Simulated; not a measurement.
Input and command of a calculation (plane waves; scalar-relativistic PAW potentials unless the input names others):

```yaml
crystal:
  lattice:
    - [1.61860364, 0.93450125, 3.57865226]
    - [-1.61860364, 0.93450125, 3.57865226]
    - [0.0, -1.8690025, 3.57865226]
  atoms:
    - { symbol: Ti, position: [0.6666779527, 0.6666779527, 0.6666779527], spin: 0.86 }
    - { symbol: Ti, position: [0.3333220473, 0.3333220473, 0.3333220473], spin: 0.86 }
    - { symbol: Cl, position: [0.9308828889, 0.5776654098, 0.284051371] }
    - { symbol: Cl, position: [0.5776654098, 0.284051371, 0.9308828889] }
    - { symbol: Cl, position: [0.284051371, 0.9308828889, 0.5776654098] }
    - { symbol: Cl, position: [0.0691171111, 0.4223345902, 0.715948629] }
    - { symbol: Cl, position: [0.4223345902, 0.715948629, 0.0691171111] }
    - { symbol: Cl, position: [0.715948629, 0.0691171111, 0.4223345902] }
basis:
  ecutwfc: 420
kpoints:
  mp_grid: { grid: [6, 6, 6] }
hamiltonian:
  xc: pbe
scf:
  occupations: { method: gaussian, width: 0.1 }
  max_iter: 80
output:
  forces: true
  eigenvalues: true
  stress: true
magnetization:
  spin_polarized: true
```

```bash
dft run input.yaml --threads 1 --pin off --max-ram 2560MiB --backend cpu --events-out ev --progress --plain --runs-dir out
```

Abridged log:
```
Pseudopotentials: kind: paw
Pseudopotential: Ti, paw, valence charge 12, recommended cutoff 420 eV (normal)
Pseudopotential: Cl, paw, valence charge 7, recommended cutoff 420 eV (normal)
Functional definition: PBE
Crystal: 8 atoms, lattice volume = 32.478 Å³
Basis set: ecut = 420 eV, 659 PW (Γ), exchange–correlation on 54×54×54 points (8 copies of the dense FFT grid, shifted against one another)
Bands: 42, of which v1, the nominal top of the filled ones, is band 33 counted from 1 (32 counted from 0)
Symmetry: 6 space group operations
Space group: R-3 (ITA 148), of the structure as read, at distance tolerance 3.2e-5 Å
Magnetic group: BNS 148.17 (UNI 1247), of the structure as read, at distance tolerance 3.2e-5 Å
k-points: 40 of 216
Initial density: superposition of atomic densities (chi_scale 0.1, normalization cell, long waves kept (reshape's long-wave potential 0.00 eV rms))
Starting moments: Σ|m| = 1.72 μB on 2 of 8 sites
Initial wavefunctions: pseudopotential atomic-orbital guess
Functional: x = pbe(κ = 0.804, μ = 0.21951497), c = pbe(β = 0.06672455)
SCF iter   1: F=—  HF=-10674.353465 eV  |F-HF|=—  |Δ(HF+E_count)|=         —  Δρ=3.91e-1 (↑3.16e-1 ↓3.91e-1) dr2=2.04e2  dr2_m=6.83e-1  M=0.039 μB ∫|m|=0.123 μB  β_m=0.30  ethr=3.10e-3  ⟨swp⟩=15.8  Hψ=26348  notcnv=0  defer=12
Mixer restart at iter 1: flushing history
spin=Collinear: Kerker preconditioning applied to the charge; magnetization (m = ρ↑ − ρ↓) channel mixes plain (no charge-response kernel on spin).
SCF iter   2: F=—  HF=-10863.663740 eV  |F-HF|=—  |Δ(HF+E_count)|=    1.89e2  Δρ=2.46e-1 (↑1.91e-1 ↓2.46e-1) dr2=9.36e1  dr2_m=3.53e-1  M=0.073 μB ∫|m|=0.100 μB  β_m=0.54  ethr=3.10e-3  ⟨swp⟩=5.8  Hψ=11170  notcnv=0  defer=242
SCF iter   3: F=—  HF=-11099.949148 eV  |F-HF|=—  |Δ(HF+E_count)|=    2.36e2  Δρ=8.93e-2 (↑8.01e-2 ↓8.93e-2) dr2=1.28e1  dr2_m=1.34e-2  M=0.017 μB ∫|m|=0.022 μB  β_m=0.62  ethr=3.10e-3  ⟨swp⟩=6.6  Hψ=11554  notcnv=0  defer=247
SCF iter   4: F=—  HF=-11105.072149 eV  |F-HF|=—  |Δ(HF+E_count)|=    5.12e0  Δρ=2.51e-2 (↑2.47e-2 ↓2.51e-2) dr2=2.96e-1  dr2_m=2.22e-3  M=-0.004 μB ∫|m|=0.008 μB  β_m=0.75  ethr=3.10e-3  ⟨swp⟩=6.3  Hψ=9722  notcnv=0  defer=220
SCF iter   5: F=—  HF=-11107.427897 eV  |F-HF|=—  |Δ(HF+E_count)|=    2.36e0  Δρ=9.47e-3 (↑9.31e-3 ↓9.47e-3) dr2=6.59e-2  dr2_m=1.90e-5  M= 0.000 μB ∫|m|=0.002 μB  β_m=0.88  ethr=4.48e-4  ⟨swp⟩=3.9  Hψ=8026  notcnv=0  defer=213
SCF iter   6: F=—  HF=-11107.413155 eV  |F-HF|=—  |Δ(HF+E_count)|=   1.47e-2  Δρ=3.19e-3 (↑2.95e-3 ↓3.19e-3) dr2=1.71e-2  dr2_m=7.56e-6  M=0.000 μB ∫|m|=0.000 μB  β_m=0.93  ethr=9.99e-5  ⟨swp⟩=2.9  Hψ=7250  notcnv=0  defer=213
SCF iter   7: F=—  HF=-11107.419705 eV  |F-HF|=—  |Δ(HF+E_count)|=   6.55e-3  Δρ=4.45e-4 (↑4.33e-4 ↓4.45e-4) dr2=3.26e-4  dr2_m=1.03e-7  M=0.000 μB ∫|m|=0.000 μB  β_m=0.97  ethr=2.58e-5  ⟨swp⟩=2.8  Hψ=6374  notcnv=0  defer=213
SCF iter   8: F=—  HF=-11107.419704 eV  |F-HF|=—  |Δ(HF+E_count)|=   6.95e-7  Δρ=1.60e-4 (↑1.60e-4 ↓1.56e-4) dr2=1.75e-5  dr2_m=2.20e-9  M=0.000 μB ∫|m|=0.000 μB  β_m=0.98  ethr=4.93e-7  ⟨swp⟩=2.6  Hψ=6323  notcnv=0  defer=213
SCF iter   9: F=—  HF=-11107.419703 eV  |F-HF|=—  |Δ(HF+E_count)|=   1.81e-6  Δρ=2.46e-5 (↑2.46e-5 ↓2.10e-5) dr2=4.34e-7  dr2_m=1.84e-9  M= 0.000 μB ∫|m|=0.000 μB  β_m=0.99  ethr=2.66e-8  ⟨swp⟩=2.5  Hψ=6240  notcnv=0  defer=213
SCF iter  10: F=—  HF=-11107.419702 eV  |F-HF|=—  |Δ(HF+E_count)|=   1.99e-7  Δρ=5.24e-6 (↑5.24e-6 ↓5.13e-6) dr2=3.47e-8  dr2_m=7.14e-11  M=0.000 μB ∫|m|=0.000 μB  β_m=0.99  ethr=6.58e-10  ⟨swp⟩=2.8  Hψ=6435  notcnv=0  defer=213
SCF iter  11: F=-11107.419702 eV  HF=-11107.419702 eV  |F-HF|=3.35e-10  |Δ(HF+E_count)|=   6.02e-9  Δρ=6.87e-7 (↑6.87e-7 ↓6.69e-7) dr2=4.79e-10  dr2_m=7.54e-13  M=0.000 μB ∫|m|=0.000 μB  ethr=5.26e-11  ⟨swp⟩=16.6  Hψ=23931  notcnv=0
SCF 1 converged in 11 iterations: F = -11107.419702 eV  dr2 = 4.79e-10
WARN: the starting moments were not kept: the SCF closed with an absolute magnetisation of 4.3e-7 μB, where they sum to 1.72 μB in size (2 sites). That is at most 0.1 of that sum. Measured as dr2_m measures the in/out step, that magnetisation stands 3.1e-14 eV from none, at or under the dr2_threshold of 1.0e-7 eV: it is no larger than a step whose dr2_m would equal this threshold. The system may hold no moment; this SCF shows only that its start led to no more than that. To try another start: raise the starting moments (crystal.atoms[].spin, magnetization.per_species, magnetization.initial_mag ...
SCF converged after 11 iterations
Magnetization: 0.0000 μB (33.0000 up, 33.0000 down)
Absolute magnetization: 0.0000 μB (∫|ρ↑−ρ↓|, with the PAW one-centre terms)
Spin contamination: 0.0000 ħ² per cell (⟨S²⟩ above its minimum at these occupations)
Per-site moments (μB) at R_I (Å): [(5.18451560e-8, 0.52982824), (5.18451561e-8, 0.52982824), (-2.17974289e-9, 0.52982824), (-2.17974298e-9, 0.52982824), (-2.17974295e-9, 0.52982824), (-2.17974287e-9, 0.52982824), (-2.17974301e-9, 0.52982824), (-2.17974292e-9, 0.52982824)]
Free energy (F): -11107.419702 eV
Harris-Foulkes:  -11107.419702 eV  (|F-HF|=3.35e-10)
Internal energy: -11107.412652 eV  (E = F + TS)
E sigma→0 (E₀):  -11107.416177 eV
Entropy (-TS):   -0.007051 eV (-0.881 meV/atom)
Fermi energy:    50.520892 eV
--- Forces (eV/Å), atoms counted from 1 ---
  atom   1  Ti     0.00000000     0.00000000     0.18329668
  atom   2  Ti     0.00000000     0.00000000    -0.18329668
  atom   3  Cl   -30.41291179    52.72018536  -108.27702791
  atom   4  Cl    60.86347571    -0.02173847  -108.27702791
  atom   5  Cl   -30.45056392   -52.69844689  -108.27702791
  atom   6  Cl    30.41291179   -52.72018536   108.27702791
  atom   7  Cl   -60.86347571     0.02173847   108.27702791
  atom   8  Cl    30.45056392    52.69844689   108.27702791
--- Stress (GPa, compression-positive) ---
     3022.071375       0.000000       0.000000
        0.000000    3022.071375       0.000000
        0.000000       0.000000    2763.312053
  P = ⅓ Tr σ = 2935.8183 GPa (29358.183 kbar)
```

Task: The run was meant for a cell not far from equilibrium. What is wrong with this input?

Result: The fault is a lattice far too small (lattice vectors times 0.529). Setting it back cures it. The run converged all the same, with an energy at zero smearing 47.7 eV/atom above the reference's, pressure 2935.82 GPa, largest force 124.211 eV/Å, no gap on the mesh, so convergence alone doesn't show that an input is right. A reference run of the cell with lattice vectors 3.0587 1.7660 6.7627; -3.0587 1.7660 6.7627; 0.0000 -3.5319 6.7627 Å and the atoms in their places converged, and the end of its own relaxation has pressure 0.01 GPa, largest force 0.001 eV/Å, no gap on the mesh.

It took 22 s on 1 thread of Intel(R) Xeon(R) Platinum 8259CL CPU @ 2.50GHz (Skylake/Cascade Lake), on a shared host, peak memory 0.48 GiB.